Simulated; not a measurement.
SiRu:

```xyz
2
Lattice="2.9161 0.0000 0.0000 0.0000 2.9161 0.0000 0.0000 0.0000 2.9161" Properties=species:S:1:pos:R:3 pbc="T T T"
Ru    0.0000    0.0000    0.0000
Si    1.4581    1.4581    1.4581
```

The cell comes from a database or a generator and needn't be the stable form of this composition.

Program: an electronic-structure code. Alike in all runs: cell as given. Hardware: 2 threads of Arm Neoverse V1, with other jobs on the host.

Q: Order these runs on this cell by their wall time, lowest first.
A. task atomic charges; level LDA; potentials or basis JTH PAW LDA; spin non-collinear, program default start; k mesh 9 × 9 × 9; cutoff (eV) 1800; smearing tetrahedron; driver chain; other keys crystal.symmetry = detect False; mesh quality not flagged
B. task density of states; level RPBE+D3(BJ); potentials or basis built-in PAW; spin off; k mesh 5 × 5 × 5; cutoff (eV) 420; smearing fermi-dirac 0.01 eV; driver chain; other keys scf.convergence.dr2_threshold = 1e-09; hamiltonian.xc = rpbe; mesh quality coarse
C. task electric field gradients; level r2SCANh; potentials or basis built-in PAW; spin SOC, no magnetisation; k mesh 5 × 5 × 5; cutoff (eV) 500; smearing fermi-dirac 0.1 eV; driver chain; mesh quality coarse
D. task projected density of states; level r2SCAN+D3(BJ)+U; potentials or basis SPMS NC; spin off; U Ru d U = 4 eV; k mesh 9 × 9 × 9; cutoff (eV) 653; smearing tetrahedron; hubbard projectors ortho-atomic; double counting fll (the default); mesh quality not flagged

A: B (1.2 s), D (4.4 s), C (65 s), A (350 s).

Caveats: some runs use coarse meshes; with tetrahedron occupations forces and stress needn't match the slope of the energy (some runs); odd divisions of the mesh miss points on the zone boundary, where band edges often lie, so the gap on the mesh can be too wide (some runs); the meta-GGA runs on potentials made for a GGA (some runs); U without spin polarisation on a metal has little footing (some runs).
